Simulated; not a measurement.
Runs of the program on VO2. Symmetry: C2/m, No. 12, monoclinic system. The conventional cell has a = 12.030 Å, b = 3.693 Å, c = 6.420 Å, α = 90.00°, β = 106.10°, γ = 90.00°. Around V (site symmetry m) lie 5 O at 1.83 to 1.92 Å. V (site symmetry m) is surrounded by 1 O at 1.66 Å. Around O (site symmetry m) lie 4 V at 1.97 to 2.18 Å. O (site symmetry m) has 3 V at 1.83 to 1.96 Å as nearest neighbours. Around O (site symmetry m) lie 1 V at 1.66 Å. Around O (site symmetry m) lie 3 V at 1.92 to 1.97 Å.

```csv
task,level,cell,cutoff (eV),smearing,points for each segment of the path,gap on the mesh (eV),pressure (GPa),moment (μB),largest force (eV/Å)
single point,PBE,as given,420,gaussian 0.013 eV,-,none,4.0,4.00,3.10
single point,PBE,as given,420,gaussian 0.012 eV,-,none,4.0,4.00,3.10
band structure,r2SCAN,as given,500,fermi-dirac 0.05 eV,10,none,-0.4,4.00,(a)
relaxation of cell and atoms,PBEsol+D4,relaxed,420,fermi-dirac 0.05 eV,-,none,0.0,4.00,-
```

Alike in all rows: potentials or basis built-in PAW; spin collinear, ferromagnetic start; k mesh 8 × 8 × 5.

Problem. Fill in the values left out.

Solution. (a) 3.08.

Caveats: semilocal functionals often make such compounds metallic where correlation or magnetic order opens a gap, which also shifts bond lengths; forces of over 1 eV/Å show positions far from the minimum, so gaps and moduli don't describe the material at rest (some runs); the PAW data sets come from PBE, with cores solved anew for the run's functional, which leaves a small shift of forces and pressure (some runs); the magnetic or orbital state may not be the lowest (some runs); the plane-wave basis is chosen anew once the cell has moved, so the energies of steps on either side of that aren't comparable (some runs); pairwise dispersion overbinds metals, which lowers pressure and volume (some runs).

A gap of «none» marks a metal or a gap under the smearing width.

Wall times with 12 atoms in the input: PBE single point (2 runs), 24 to 29 s each on 4 threads of Intel Xeon 6975P-C (Granite Rapids); r2SCAN band structure, 1.9 min on 4 threads of Intel Xeon 6975P-C (Granite Rapids); PBEsol+D4 cell relaxation, 7.7 min on 4 threads of Intel Xeon Platinum 8259CL (Skylake/Cascade Lake). Launch command: `dft run input.yaml --threads 4 --pin off --max-ram 11264MiB --backend cpu --events-out ev --progress --plain --runs-dir out`. The times give a sense of scale, and aren't a controlled comparison. The hosts were shared with other jobs. The program was a development build.
